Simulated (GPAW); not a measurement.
Here is a GPAW 26.7.0 calculation.

run.py

```python
from ase import Atoms
from ase.dft.bandgap import bandgap
from ase.io import write
from ase.units import GPa
from gpaw import GPAW, PW

atoms = Atoms(['Se', 'Se', 'Ti'],
              cell=[[3.4390740895, 0.0, 0.0],
                    [-1.7195370448, 2.978325527, 0.0],
                    [0.0, 0.0, 5.8394233126]],
              scaled_positions=[[0.6666666667, 0.3333333333, 0.7448],
                                [0.3333333333, 0.6666666667, 0.2552],
                                [0.0, 0.0, 0.0]],
              pbc=True)

calc = GPAW(mode=PW(450),
            xc='PBE',
            kpts={'size': (7, 7, 4), 'gamma': True},
            occupations={'name': 'fermi-dirac', 'width': 0.01},
            setups={'Ti': ':d,1.0'},
            nbands=24,
            convergence={'density': 1e-05, 'energy': 1e-05},
            maxiter=150,
            txt='gpaw.txt')
atoms.calc = calc
energy = atoms.get_potential_energy()
forces = atoms.get_forces()
stress = atoms.get_stress()
calc.write('gs.gpw')
write('result.traj', atoms)
print(f'Energy: {energy:.6f} eV')
print('Forces (eV/A):')
print(forces.round(4))
print('Stress (GPa):', (stress / GPa).round(3))
print('Fermi level:', round(calc.get_fermi_level(), 4), 'eV')
print(f'Gap: {bandgap(calc)[0]:.4f} eV, direct: {bandgap(calc, direct=True)[0]:.4f} eV')
```

Potentials or basis: GPAW PAW data sets (gpaw-data 1.2.1), pw.

Launch:

```sh
$ OMP_NUM_THREADS=1 python run.py
```

What does it give for the largest force?

1.100 eV/Å.

Estimate the pressure.

10.6 GPa.

Predict the band gap on the k mesh.

none (metal or under the smearing width).

Stress tensor (GPa, compression positive):
```
10.05  0.00  0.00
 0.00 10.05  0.00
 0.00  0.00 11.66
```

Caveat: the cutoff is short for stress and forces, so pressures can be off by a GPa or more; this functional lacks dispersion, which binds the layers, so the pressure and a relaxed spacing across them are unreliable; U without spin polarisation on a metal has little footing.

Cost: the PBE+U single point behind this (3 atoms in its input) took 7.5 s of wall time on one thread of AMD EPYC 9R45 (Zen 5). The host was shared, so the time is rough.
